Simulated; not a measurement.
Clean, relaxed (001) surface of P, space group Cmce (No. 64) (top face towards +c; atoms held fixed, by place in the list: 1, 2, 3, 4, 5, 6):

```
CELL_PARAMETERS angstrom
6.64505 0.00000 0.00000
-1.66126 5.09576 0.00000
0.00000 0.00000 22.65107
ATOMIC_POSITIONS crystal
P 0.44681 0.78724 0.37526
P 0.94681 0.78724 0.37526
P 0.19681 0.78724 0.44078
P 0.69681 0.78724 0.44078
P 0.30319 0.21276 0.46724
P 0.80319 0.21276 0.46724
P 0.04792 0.19180 0.53309
P 0.54792 0.19180 0.53309
P 0.43971 0.76199 0.54870
P 0.93971 0.76199 0.54870
P 0.17117 0.68867 0.60941
P 0.67117 0.68867 0.60941
```

Computed with DFT PBE+D3(BJ), scalar-relativistic, plane waves, PAW. Plane waves to 420 eV, a k mesh through Γ of 5×6×1 on the computed 12-atom cell and Gaussian smearing (0.10 eV); no spin polarisation. A dipole correction removes the field between periodic images along c.

E_ads counts from the clean slab and the free adsorbate (spin-polarised where it has unpaired electrons); negative means bound. With the adsorbate the cell is lengthened along c to keep the vacuum.

(1) ZrCl₃ is put at the bridge (P-P) at (0.67, 0.19) site, one adsorbate per 33.9 Å². What structure does it relax to?

Each end is the local minimum or symmetric point that its start leads to. The slab is only 5.7 Å thick, so the energies aren't converged with thickness.

For at least one of the starts the bottom face's work function also shifts by over 0.1 eV: the slab is too thin to screen the adsorbate, so the work functions aren't converged with thickness.

Answers

(1) E_ads = -3.07 eV. Contacts: Zr–P 2.69 Å, Zr–P 2.87 Å. Bonds within the adsorbate: Zr–Cl 2.33 Å, Zr–Cl 2.36 Å, Zr–Cl 2.38 Å.

```yaml
crystal:
  lattice:
    - [6.64505, 0.00000, 0.00000]
    - [-1.66126, 5.09576, 0.00000]
    - [0.00000, 0.00000, 25.45482]
  atoms:
    - { symbol: P, position: [0.44681, 0.78724, 0.33392] }
    - { symbol: P, position: [0.94681, 0.78724, 0.33392] }
    - { symbol: P, position: [0.19681, 0.78724, 0.39223] }
    - { symbol: P, position: [0.69681, 0.78724, 0.39223] }
    - { symbol: P, position: [0.30319, 0.21276, 0.41577] }
    - { symbol: P, position: [0.80319, 0.21276, 0.41577] }
    - { symbol: P, position: [0.04165, 0.14725, 0.47308] }
    - { symbol: P, position: [0.52856, 0.13687, 0.47613] }
    - { symbol: P, position: [0.42562, 0.69178, 0.47386] }
    - { symbol: P, position: [0.91946, 0.69026, 0.47682] }
    - { symbol: P, position: [0.13410, 0.52512, 0.52523] }
    - { symbol: P, position: [0.67782, 0.72865, 0.53481] }
    - { symbol: Zr, position: [0.58250, 0.26694, 0.58553] }
    - { symbol: Cl, position: [0.86605, 0.22390, 0.63479] }
    - { symbol: Cl, position: [0.48125, 0.52652, 0.64888] }
    - { symbol: Cl, position: [0.23528, 0.96107, 0.59154] }
```

Wall time of the runs, where recorded: PBE+D3(BJ) cell relaxation (4 atoms), 1.7 min on one thread; PBE+D3(BJ) relaxation (3 runs, 4 to 16 atoms), 72 s to 7.3 min each on 1 to 4 threads. They ran on various AMD EPYC and Intel Xeon processors (where recorded). Launch command of the longest: `dft run input.yaml --threads 2 --pin off --max-ram 5120MiB --backend cpu --events-out ev --progress --plain --runs-dir out`. Each time covers all that its run computed. Some hosts were shared, and the program was a development build.
